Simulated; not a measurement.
Density of states of HgI2 (Cmc2_1, a = 4.563 Å, b = 7.487 Å, c = 13.574 Å, α = 90.00°, β = 90.00°, γ = 90.00°), in states per eV and primitive cell, averaged over bins of 0.5 eV. The calculation used DFT PBE+D3(BJ), scalar-relativistic, plane waves, PAW.

Plane waves to 420 eV, a k mesh through Γ of 8×8×2 on the computed 6-atom cell and Gaussian smearing (0.02 eV); no spin polarisation.

The cell is relaxed at this level. The states (both spins) are summed by tetrahedra on a 12×12×3 mesh at the self-consistent density. Energies are bin centres; the table starts no lower than −8 eV and ends at 6 eV, or lower where the solved bands end.

The gap is 1.70 eV at this level, with the zero inside it.

```csv
E − E_F (eV),total,I 5p,Hg 5d,Hg 6s,I 5s
-7.20,8.03,1.05,6.38,0.08,0.48
-6.70,31.97,0.67,31.18,0.03,0.06
-6.20,0.00,0.00,0.00,0.00,0.00
-5.70,0.00,0.00,0.00,0.00,0.00
-5.20,0.16,0.06,0.03,0.07,0.00
-4.70,7.75,3.24,0.80,3.43,0.24
-4.20,0.09,0.03,0.01,0.04,0.01
-3.70,2.22,2.13,0.02,0.01,0.01
-3.20,5.28,5.01,0.08,0.04,0.02
-2.70,6.00,5.65,0.09,0.05,0.03
-2.20,5.35,5.01,0.13,0.05,0.02
-1.70,9.84,9.31,0.27,0.10,0.02
-1.20,10.82,10.24,0.33,0.15,0.01
-0.70,0.49,0.46,0.02,0.01,0.00
-0.20,0.00,0.00,0.00,0.00,0.00
0.30,0.00,0.00,0.00,0.00,0.00
0.80,0.14,0.07,0.00,0.05,0.00
1.30,4.41,2.25,0.09,1.75,0.07
1.80,3.40,1.74,0.07,1.36,0.07
2.30,0.05,0.03,0.00,0.02,0.00
2.80,0.00,0.00,0.00,0.00,0.00
3.30,1.01,0.02,0.00,0.00,0.00
3.80,3.95,0.09,0.00,0.02,0.00
4.30,4.17,0.12,0.00,0.03,0.00
4.80,6.00,0.17,0.00,0.02,0.00
5.30,1.29,0.03,0.00,0.00,0.00
```

The columns after the total are the Löwdin projections on the occupied valence shells of the potentials. The rest of the total lies in shells that are empty in the free atom, which aren't projected, and between the atoms.

Spin-orbit coupling is left out, which matters for the bands of heavy elements.

Cost: 1 run of about 6.9 core-minutes, on Arm Neoverse V1 (shared hosts).